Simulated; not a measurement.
## YHg: enthalpy against pressure

YHg, Pm-3m, a = 3.705 Å. The structure is a COD entry; whether it is the stable form wasn't checked. The program: r2SCAN, PAW, 500 eV, Γ-centred 12×12×12 mesh on 2 atoms, Gaussian smearing 0.10 eV; no spin polarisation. Cell and atoms are relaxed at each pressure, and no other structure is tried, so the rows at high pressure may lie past a change of phase. y is the enthalpy over the state at zero pressure; there V0 = 25.421 Å³/atom. The pressures are the targets, met within 0.07 GPa.

| P (GPa) | y (eV/atom) |
| --- | --- |
| -1.0 | -0.1597 |
| 0.0 | 0.0000 |
| 1.0 | 0.1575 |
| 4.0 | 0.6187 |
| 12.0 | 1.7812 |
| 25.0 | 3.5201 |
| 50.0 | ? |
| 90.0 | 10.7675 |

Fit y = c1 P + c2 P² + c3 P³ to the other rows, say what c1 and c2 mean, and predict the missing value.

Least squares on the rows shown. y = 0.15691 P − 0.00073374 P² + 3.5517×10⁻⁶ P³. Since dH/dP = V, c1 is V0: 0.15691 eV/GPa × 160.2 = 25.137 Å³ against 25.421; c2 = −V0/(2B0) gives B0 = 107 GPa, where a Birch–Murnaghan fit to the volumes of the same runs (not shown) gives 74 GPa: a cubic over this range folds the higher terms into c2. Above P = −c2/(3 c3) = 69 GPa the cubic's slope, the volume, would rise with pressure, so the form fails there. At P = 50.0 the fit asked for gives 6.4551 eV/atom. The run gave 6.5242 eV/atom, so the fit is 0.0691 eV/atom too low, 0.63 % of the span of the series, against an rms of 0.0017 eV/atom on the fitted rows. With a term in P⁴ added, a fit to the same known rows predicts 6.6021 eV/atom, which misses by about as much or more on the other side: the known rows don't fix the higher terms.

The mesh isn't the same in all rows (12×12×12, 14×14×14). Spin–orbit coupling is left out, which can shift energies with elements as heavy as these.

Run times: 8 of the runs behind this (inputs of 2 atoms) needed 46 to 84 s of wall time each (median 77 s), on one thread of Arm Neoverse V1 (where recorded). Among them: r2SCAN cell relaxation, 46 s. Some hosts were shared with other jobs. The program was a development build.
